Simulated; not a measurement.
## Al₂Ru: a faulty run and its cure

The input below was meant for crystalline Al₂Ru, with PBEsol, plane waves and PAW.

```yaml
crystal:
  lattice:
    - [-1.56042162, 1.56042162, 4.22180559]
    - [1.56042162, -1.56042162, 4.22180559]
    - [1.56042162, 1.56042162, -4.22180559]
  atoms:
    - { symbol: Al, position: [0.65920219, 0.65920219, 0.0] }
    - { symbol: Al, position: [0.34079781, 0.34079781, 0.0] }
    - { symbol: Ru, position: [0.0, 0.0, 0.0] }
basis:
  ecutwfc: 420
kpoints:
  mp_grid: { grid: [18, 18, 18] }
hamiltonian:
  xc: pbesol
scf:
  occupations: { method: gaussian, width: 0.1 }
  max_iter: 12
  convergence: { dr2_threshold: "1e-19 eV" }
output:
  forces: true
  stress: true
  eigenvalues: true
```

Command:

```bash
dft run input.yaml --threads 1 --pin off --max-ram 2560MiB --backend cpu --events-out ev --progress --plain --runs-dir out
```

Output, shortened (HF is the Harris–Foulkes energy, dr2 the density residual in eV):

```text
basis.fft_grid_basis auto: the FFT boxes are laid along the combinations [[1, 0, 1], [0, 1, 1], [0, 0, 1]] of the cell's own vectors, 3.121, 3.121 and 4.764 Å long. The dense box has 24×24×32 points. Along the cell's own vectors, as sized, it would have 32×32×32, 1.78 times as many. Of the 16 symmetry operations that the crystal satisfies within crystal.symmetry.tolerance (time reversal apart …
Pseudopotential: Al, paw, valence charge 3, recommended cutoff 420 eV (normal)
Pseudopotential: Ru, paw, valence charge 16, recommended cutoff 420 eV (normal)
Crystal: 3 atoms, lattice volume = 41.119 Å³
Basis set: ecut = 420 eV, 795 PW (Γ), FFT grids on a1+a3, a2+a3, a3, exchange–correlation on 48×48×64 points (8 copies of the dense FFT grid, shifted against one another)
Bands: 15, of which v1, the nominal top of the filled ones, is band 11 counted from 1 (10 counted from 0)
Symmetry: 16 space group operations
Space group: I4/mmm (ITA 139), of the structure as read, at distance tolerance 3.5e-5 Å
k-points: 480 of 5832
PAW frozen core: Al, regenerated for the run's functional, and the local potential with it (the file was generated under x = pbe(κ = 0.804, μ = 0.2195), c = pbe(β = 0.0667))
PAW frozen core: Ru, regenerated for the run's functional, and the local potential with it (the file was generated under x = pbe(κ = 0.804, μ = 0.2195), c = pbe(β = 0.0667))
Initial density: superposition of atomic densities, corrected by the library's trained network
SCF iter   1: HF=-6867.580005 eV  Δρ=8.46e-3  dr2=3.77e-2
SCF iter   2: HF=-6867.574427 eV  Δρ=3.67e-3  dr2=7.66e-3
SCF iter   3: HF=-6867.572946 eV  Δρ=7.17e-4  dr2=2.50e-4
SCF iter   4: HF=-6867.572871 eV  Δρ=1.13e-4  dr2=4.75e-6
   ...
SCF iter  10: HF=-6867.572873 eV  Δρ=3.97e-9  dr2=3.09e-15
SCF iter  11: HF=-6867.572873 eV  Δρ=7.12e-10  dr2=1.12e-16
SCF iter  12: HF=-6867.572873 eV  Δρ=8.08e-11  dr2=2.14e-18
Error: did not converge after 12 iterations: dr2 = 2.14e-18 (threshold 1.00e-19), under the density mixer `msr1`, which `scf.mixing.algorithm: auto` chose by the deck's other keys (type `scf.mixing.algorithm: msr1` to keep it); raise `scf.max_iter`, which need not help a stalled SCF …
```

Question: What is the cause?
A. Spin-orbit coupling without non-collinear spin
B. Starting moments without spin polarisation
C. Cartesian positions typed as fractional ones
D. Fixed occupations on a metal
E. An SCF threshold too tight for the iterations allowed

Answer: E. The residual can't fall so far within the iterations allowed. The cure is the default threshold.

Fix:

```diff
 scf:
-  max_iter: 12
-  convergence: { dr2_threshold: "1e-19 eV" }
```

The mended run converges, with a pressure of -0.43 GPa, a largest force of 0.049 eV/Å, no gap.

The mended run took 22 s on 1 thread of Arm Neoverse V1, on a shared host, peak memory 0.49 GiB.